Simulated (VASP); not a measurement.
A run of VASP 6.6.1 is set up as follows.

File POSCAR:

```
BAs
1.0
    3.3909340058      0.0000000000      0.0000000000
   -1.6954670029      2.9366349916      0.0000000000
    0.0000000000      0.0000000000      5.6095460000
As B
2 2
Direct
    0.6666666667      0.3333333333      0.5003230000
    0.3333333333      0.6666666667      0.0003230000
    0.6666666667      0.3333333333      0.8746760000
    0.3333333333      0.6666666667      0.3746760000
```

The input INCAR.step1:

```
  PREC = Accurate
  ENCUT = 600
  EDIFF = 1E-8
  ISMEAR = 0
  SIGMA = 0.05
  LREAL = F
  LASPH = T
  NELM = 80
  ALGO = Normal
  ISIF = 3
  LWAVE = F
  LCHARG = F
  METAGGA = R2SCAN
  LMIXTAU = T
  IBRION = 2
  NSW = 40
  EDIFFG = -0.002
```

Contents of INCAR.step2:

```
  PREC = Accurate
  ENCUT = 600
  EDIFF = 1E-8
  ISMEAR = 0
  SIGMA = 0.05
  LREAL = F
  LASPH = T
  NELM = 80
  ALGO = Normal
  ISIF = 3
  LWAVE = F
  LCHARG = F
  METAGGA = R2SCAN
  LMIXTAU = T
  IBRION = 6
  NFREE = 2
  POTIM = 0.015
  NSW = 1
```

KPOINTS

```
regular mesh
0
Gamma
  7 7 4
```

Potentials or basis: VASP PAW PBE potentials, release 64 (As, B).

Launch:

```sh
$ cat potpaw_PBE.64/As/POTCAR potpaw_PBE.64/B/POTCAR > POTCAR
$ cp INCAR.step1 INCAR
$ mpirun -np 1 vasp_std > vasp.out
$ cp CONTCAR POSCAR
$ cp INCAR.step2 INCAR
$ mpirun -np 1 vasp_std > vasp.out
```

**Question.** What does it give for the Voigt bulk modulus?

**Answer.** 143 GPa.

**Question.** Estimate the highest phonon frequency at Γ, LO-TO splitting left out.

**Answer.** 709 cm⁻¹.

**Question.** Estimate the space group after relaxing (to 0.05 Å).

**Answer.** P6_3mc (No. 186).

Elastic tensor in Voigt notation (GPa, in the Cartesian axes of the cell as first typed):
```
346  56  22   0   0   0
 56 346  22   0   0   0
 22  22 390   0   0   0
  0   0   0 115   0   0
  0   0   0   0 115   0
  0   0   0   0   0 145
```

Caveat: the PAW data sets were made with another functional, which shifts forces and pressure a little.

Timing: the r2SCAN elastic-constant run behind this (4 atoms in its input) needed 45 min of wall time on one MPI rank of AMD EPYC 9R45 (Zen 5). The host was shared, so the time is rough.
